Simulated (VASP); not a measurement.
A run of VASP 6.6.1 is set up as follows.

Contents of INCAR:

```
SYSTEM = Zn2SeS
ALGO     = Normal         ! electronic algorithm
EDIFF    = 1E-6           ! SCF threshold, eV
ENCUT    = 520            ! plane-wave cutoff, eV
GGA      = PE             ! functional
ISIF     = 2              ! what is computed and relaxed
ISMEAR   = 0              ! smearing method
LASPH    = .True.         ! aspherical terms in the spheres
LCHARG   = .True.         ! write CHGCAR
LELF     = .True.         ! ELF
LREAL    = .False.        ! projectors in reciprocal space
LVHAR    = .True.       
LWAVE    = .False.        ! write WAVECAR
NBANDS   = 26             ! bands
NELM     = 100            ! most SCF steps
PREC     = Accurate       ! precision mode
SIGMA    = 0.1            ! smearing width, eV
```

File KPOINTS:

```
k-points
0
Gamma
  6 6 4
  0 0 0
```

The input POSCAR:

```
Zn2SeS
1.0
    3.9092870600      0.0000000000      0.0000000000
    0.0000000000      3.9092870600      0.0000000000
    0.0000000000      0.0000000000      5.5221151400
Zn Se S
2 1 1
Direct
    0.5000000000      0.0000000000      0.7630636300
    0.0000000000      0.5000000000      0.2369363700
    0.0000000000      0.0000000000      0.5000000000
    0.5000000000      0.5000000000      0.0000000000
```

Potentials or basis: VASP PAW PBE potentials, release 64 (Zn, Se, S).

The run is started by

```console
$ cat potpaw_PBE.64/Zn/POTCAR potpaw_PBE.64/Se/POTCAR potpaw_PBE.64/S/POTCAR > POTCAR
$ mpirun -np 1 vasp_std > vasp.out
```

Q: Estimate the largest force.

A: 0.019 eV/Å.

Q: Predict the pressure.

A: 2.4 GPa.

Q: Estimate the band gap on the k mesh.

A: 1.62 eV, direct.

Forces on the atoms (eV/Å):
```
Zn   0.000  0.000  0.019
Zn   0.000  0.000 -0.019
Se   0.000  0.000  0.000
S    0.000  0.000  0.000
```

As with any semilocal functional, this PBE gap is likely too small.

Cost: the PBE single point behind this (4 atoms in its input) needed 56 s of wall time on one MPI rank of Intel Xeon Platinum 8259CL (Skylake/Cascade Lake). The host was shared with other jobs.
